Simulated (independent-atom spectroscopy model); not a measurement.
## CaGaN: microprobe k-ratios

Material: CaGaN, density 4.269 g/cm³ (from a cell in the Crystallography Open Database). Simulated microprobe data: single-scattering Monte Carlo (8000 tracks, Dirac elastic cross sections, Joy-Luo stopping), k-ratios against notional pure-element standards, absorption on the way out, no fluorescence or Coster-Kronig feeding. H to Be give no line. Absorption of lines under 1 keV comes from tables that are poor there, so their k-ratios are uncertain by tens of per cent; lines near an edge of the matrix are ill-defined too.

Beam 10 keV at normal incidence, take-off angle 52.5°.

```
 line  mass share (%)  k-ratio  k / mass fraction  escaping fraction  mean depth (nm)
Ca Kα            32.4    0.340               1.05               0.97              160
Ga Lα            56.3    0.466               0.83               0.78              210
 N Kα            11.3   0.0403               0.36               0.23              230
```

Run: 0.54 s of CPU time on 1 thread of Intel(R) Xeon(R) Processor @ 2.60GHz (shared host), peak memory 0.87 GiB. The time includes the standards where they had not yet been cached.
